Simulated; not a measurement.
Method: DFT PBE, scalar-relativistic, plane waves, PAW. Settings: cutoff 420 eV, Γ-centred meshes spaced at most about 0.3 Å⁻¹, and about 0.25 Å⁻¹ or finer for metals (2π included), Gaussian smearing. No spin polarisation.

Temperature and zero-point effects are left out.

Two relaxed structures of WCl4:

A.

```cif
data_structure
_symmetry_space_group_name_H-M 'P31m'
_symmetry_Int_Tables_number 157
_cell_length_a 6.8852
_cell_length_b 6.8852
_cell_length_c 6.6576
_cell_angle_alpha 90.000
_cell_angle_beta 90.000
_cell_angle_gamma 120.000
_cell_volume 273.32
loop_
_atom_site_label
_atom_site_type_symbol
_atom_site_symmetry_multiplicity
_atom_site_Wyckoff_symbol
_atom_site_fract_x
_atom_site_fract_y
_atom_site_fract_z
_atom_site_occupancy
W1 W 1 a 0.00000 0.00000 0.40322 1
Cl1 Cl 3 c 0.30593 0.00000 0.28881 1
Cl2 Cl 1 a 0.00000 0.00000 0.73989 1
```

B.

```cif
data_structure
_symmetry_space_group_name_H-M 'C2/m'
_symmetry_Int_Tables_number 12
_cell_length_a 13.5016
_cell_length_b 6.5071
_cell_length_c 8.8112
_cell_angle_alpha 90.000
_cell_angle_beta 130.266
_cell_angle_gamma 90.000
_cell_volume 590.69
loop_
_atom_site_label
_atom_site_type_symbol
_atom_site_symmetry_multiplicity
_atom_site_Wyckoff_symbol
_atom_site_fract_x
_atom_site_fract_y
_atom_site_fract_z
_atom_site_occupancy
W1 W 4 g 0.00000 0.20460 0.00000 1
Cl1 Cl 4 i 0.34080 0.00000 0.84411 1
Cl2 Cl 4 i 0.30898 0.50000 0.81287 1
Cl3 Cl 8 j 0.99790 0.23780 0.73799 1
```

Question: Which is lower in energy, and by how much?

Answer: B is lower, by 0.30 eV/atom. A has space group P31m (No. 157), 54.7 Å³/atom and no gap on its mesh; B has space group C2/m (No. 12), 29.5 Å³/atom and a gap of 0.34 eV. Counting Cl atoms around W (those within 1.25 times the shortest such distance or 1.15 times the sum of covalent radii), A has W 4 and B has W 6. In A, around W lie 4 Cl at 2.24 Å; Cl on a site of symmetry m is surrounded by 1 W at 2.24 Å; Cl on a site of symmetry 3m is surrounded by 1 W at 2.24 Å. In B, W has 4 Cl at 2.30–2.38 Å, 2 Cl at 2.53 Å and 1 W at 2.66 Å; Cl on a site of symmetry m has 2 W at 2.53 Å and 7 Cl at 3.27–3.29 Å; around Cl on a second site of symmetry m lie 2 W at 2.38 Å and 6 Cl at 3.27–3.39 Å; 1 more site not described. Origin: A, invented; B, reached from a Materials Project cell. Shaken at random and relaxed again, A came back.

Weakly bound directions are ill-defined at this level, which has no dispersion term (P31m, C2/m), and this can change margins and order among such cells. These runs have no spin–orbit coupling, which can matter for W. Kohn–Sham gaps at this level usually fall short of measured ones. Cells without such a test can be saddle points.
